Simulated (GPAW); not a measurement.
Runs of GPAW 26.7.0 on W. The structure is cubic, space group Fm-3m (No. 225). Conventional cell: a = 4.060 Å, b = 4.060 Å, c = 4.060 Å, α = 90.00°, β = 90.00°, γ = 90.00°. W (site symmetry m-3m) is surrounded by 12 W at 2.87 Å. This isn't the form of W at room conditions, which is bcc.

| task | level | potentials or basis | spin | U | cell | k mesh | maxiter | k mesh for the DOS | dos width | data set | U projector left unscaled | other keys | mesh quality | gap on the mesh (eV) | pressure (GPa) | moment (μB) |
| --- | --- | --- | --- | --- | --- | --- | --- | --- | --- | --- | --- | --- | --- | --- | --- | --- |
| density of states | PBE+D3(BJ) | GPAW PAW data sets (gpaw-data 1.2.1), other valence, pw | off | - | as given | 11 × 11 × 11 | 150 | 16 × 16 × 16 | 0.1 eV | W 6 | - | - | not flagged | none | -6.2 | - |
| band structure | PBEsol+U | PAW data sets generated in the run's folder for this functional, pw | collinear, ferromagnetic start | W d U = 4.5 eV | volume scaled by 1.08 | 11 × 11 × 11 | 150 | - | - | - | no | - | not flagged | - | (a) | 0.38 |
| relaxation of cell and atoms | r2SCAN+U | GPAW PAW data sets (gpaw-data 1.2.1), pw | collinear, ferromagnetic start | W d U = 5.3 eV | relaxed | 7 × 7 × 7 | 75 | - | - | - | no | several, not listed | coarse | none | 0.0 | (b) |
| one-shot levels on a semilocal density | LDA | the program's PAW data sets (release 1.2.1) made for this functional, pw | off | - | cell strained at random at fixed volume | 5 × 5 × 5 | 150 | - | - | - | - | - | coarse | none | -18.7 | - |
| band structure | PBE+D4+U | PAW data sets generated in the run's folder for this functional, pw | SOC, no magnetisation | W d U = 2 eV | volume scaled by 0.92 | 11 × 11 × 11 | 150 | - | - | - | yes | - | not flagged | - | 19.6 | - |

Alike in all rows: cutoff (eV) 600; smearing fermi-dirac 0.05 eV.

**Question.** Estimate the missing entries.

**Answer.** (a) -23.3; (b) 0.67.

Caveats: some runs use coarse meshes; the U is typed as a test and isn't derived for this compound (some runs); pairwise dispersion overbinds metals, which lowers pressure and volume (some runs); spin-orbit coupling is left out, which moves the levels of the heavy elements (some runs); each step starts from the last one's moments, so a moment once lost doesn't come back (some runs); the real-space grid changes only in steps as the cell moves (some runs); the PAW data sets were made with another functional, which shifts forces and pressure a little (some runs); one-shot exact exchange on a metal's smeared states is rough (some runs).

A k mesh can miss the band edges, and rows without SOC leave out spin-orbit coupling on W.

A gap of «none» marks a metal or a gap under the smearing width.

The runs don't all hold the same shells in valence.

Timing: 5 timed runs behind this took 19 s to 21 min of wall time each (median 66 s), on one thread of Arm Neoverse V1. Of these: PBE+D4+U band structure with spin-orbit coupling, 19 s; PBEsol+U band structure, 66 s; r2SCAN+U cell relaxation, 2.9 min. This isn't a like-for-like benchmark. The hosts were shared with other jobs, which can slow a run.
